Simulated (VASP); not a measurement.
HfPbO3:

```
CELL_PARAMETERS angstrom
4.15548 0.00000 0.00000
0.00000 4.15548 0.00000
0.00000 0.00000 4.15548
ATOMIC_POSITIONS crystal
Pb 0.00000 0.00000 0.00000
Hf 0.50000 0.50000 0.50000
O 0.50000 0.50000 0.00000
O 0.50000 0.00000 0.50000
O 0.00000 0.50000 0.50000
```

The cell comes from a database or a generator and needn't be the stable form of this composition.

Program: VASP 6.6.1. Alike in all runs: task band structure; potentials or basis VASP PAW PBE potentials, release 64 (Pb_d, Hf_pv, O); no spin polarisation; cell as given; k mesh 8 × 8 × 8; cutoff (eV) 520; smearing gaussian 0.02 eV.

Question: Order these runs on this cell by their band gap on the k mesh, lowest first.
A. level TB-mBJ
B. level PBEsol
C. level r2SCAN

Answer: B (2.31 eV), C (2.88 eV), A (3.57 eV).

Caveats: spin-orbit coupling is left out, which as a rule narrows the gap of such compounds by several tenths of an eV.

Wall-clock times with 5 atoms in the input: PBEsol band structure, 96 s; r2SCAN band structure, 3.1 min; TB-mBJ band structure, 3.6 min. They ran on 2 MPI ranks of Intel Xeon Platinum 8488C (Sapphire Rapids). This isn't a like-for-like benchmark. The hosts were shared with other jobs.
